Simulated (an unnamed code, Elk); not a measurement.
## Core holes on In in InHg

```
CELL_PARAMETERS angstrom
1.79600 1.03692 4.35733
-1.79600 1.03692 4.35733
0.00000 -2.07384 4.35733
ATOMIC_POSITIONS crystal
In 0.50000 0.50000 0.50000
Hg 0.00000 0.00000 0.00000
```

The cell is entry 2300552 of the Crystallography Open Database, unrelaxed.

Level of theory: DFT with LDA, scalar-relativistic, in Elk 11.2.3 (with local patches); a Γ-centred 8×8×8 k mesh, Fermi–Dirac smearing of 0.082 eV, R·Kmax = 7, lmax = 8, sphere radii In 2.59, Hg 2.79 bohr, no spin polarisation. all-electron APW+lo with Dirac cores.

Spin–orbit coupling is left out of the bands (the Dirac cores keep it), which matters for the heavy atoms. Elk's basis wasn't converged run by run.

Part or all of an electron is taken from a core state of atom 1 (In) and put into the lowest empty bands, so the cell stays neutral. The hole repeats at 3.6 Å and is shared by both spins, which makes its energy higher than that of a spin-polarised hole, most of all for deep s shells.

| hole | ground-state level below the Fermi level (eV) | ΔE per electron (eV) | level below the new Fermi level (eV) | valence charge drawn into the sphere (e) |
| --- | --- | --- | --- | --- |
| 0.50 in 3d5/2 | 425.26 | 433.00 | 440.95 | ? |
| 1.00 in 3d5/2 | 425.26 | 440.94 | 457.22 | 0.718 |
| 1.00 in 3d3/2 | 433.06 | 448.97 | 465.47 | 0.718 |

Problem. Give the missing entry: row "0.50 in 3d5/2", column "valence charge drawn into the sphere (e)".

Solution. 0.357.

Problem. Which two entries should agree by Slater's transition-state argument, and do they?

Solution. The level at half a hole and the energy of the whole hole: 440.95 against 440.94 eV, a difference of 0.00 eV. The whole hole costs 15.7 eV more than the depth of the ground-state level.

Problem. What spin–orbit splitting do the two whole holes give?

Solution. 8.03 eV, against 7.80 eV between the ground-state levels.

Problem. What does the unnamed code give on PAW files with a hole dataset, in the same cell and mesh (cutoff 420 eV, files made under PBE, valence without spin)?

Solution. 3d 443.45 eV. For p, d and f shells these are weighted means of the spin–orbit lines, which lie above the line of higher j. The two programs treat the hole's spin and the core's relativity in different ways, so their absolute values needn't agree.

The f density of states in the atom's sphere (states/eV, from each run's Fermi level), which dipole absorption from the hole's shell reaches:

```tsv
E (eV)	ground state	whole hole
-1.0	0.001	0.002
-0.5	0.001	0.003
0.0	0.002	0.003
0.5	0.003	0.002
1.0	0.003	0.004
1.5	0.003	0.006
2.0	0.003	0.006
2.5	0.005	0.005
3.0	0.006	0.005
3.5	0.006	0.006
4.0	0.005	0.005
4.5	0.007	0.005
5.0	0.006	0.006
5.5	0.006	0.008
6.0	0.007	0.010
6.5	0.008	0.013
7.0	0.010	0.016
7.5	0.012	0.018
8.0	0.015	0.022
8.5	0.017	0.024
9.0	0.021	0.028
9.5	0.026	0.035
```

Wall time with 2 atoms in the input: unnamed code, 12 s, on one thread of Intel Xeon Platinum 8259CL (Skylake/Cascade Lake). The hosts were shared, and the unnamed code was a development build.
